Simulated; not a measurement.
BaO2:

```
Ba O
1.0
    -1.90080    1.90080    3.38930
     1.90080   -1.90080    3.38930
     1.90080    1.90080   -3.38930
Ba O
1 2
Cartesian
  0.0000 0.0000 0.0000
  0.0000 0.0000 4.1302
  0.0000 0.0000 2.6484
```

Base run:

```yaml
Program: an electronic-structure code
Functional: PBEsol
Potentials_or_basis: built-in PAW
Cutoff: "420 eV (not typed: the program's choice for these potentials)"
k_mesh: 7 × 7 × 7
Occupations: fermi-dirac, width 0.05 eV
Spin: spin-orbit coupling, no magnetisation
```

Its results: band gap on the k mesh 2.18 eV, indirect (least direct gap 2.18 eV); pressure -1.8 GPa; largest force 0.261 eV/Å.

**Question.** The run is repeated on the same cell with these changes: functional from PBEsol to r2SCAN; cutoff from 420 eV (not typed: the program's choice for these potentials) to 500 eV (not typed: the program's choice for these potentials). What comes out?

**Answer.** Band gap on the k mesh 2.76 eV, indirect (least direct gap 2.77 eV); pressure 1.1 GPa; largest force 0.125 eV/Å.

r2SCAN gives the wider gap, since meta-GGAs in the generalised Kohn-Sham scheme recover part of the derivative discontinuity.

Caveats: the k mesh misses the band edges, so the gap on the mesh is wider than the one along the path; the PAW data sets come from PBE, with cores solved anew for the run's functional, which leaves a small shift of forces and pressure.

Wall-clock times with 3 atoms in the input: PBEsol band structure with spin-orbit coupling, 35 s; r2SCAN band structure with spin-orbit coupling, 64 s. They ran on one thread of Intel Xeon at 2.3 GHz. Each time covers all that its run computed. The hosts were shared with other jobs. The program was a development build.
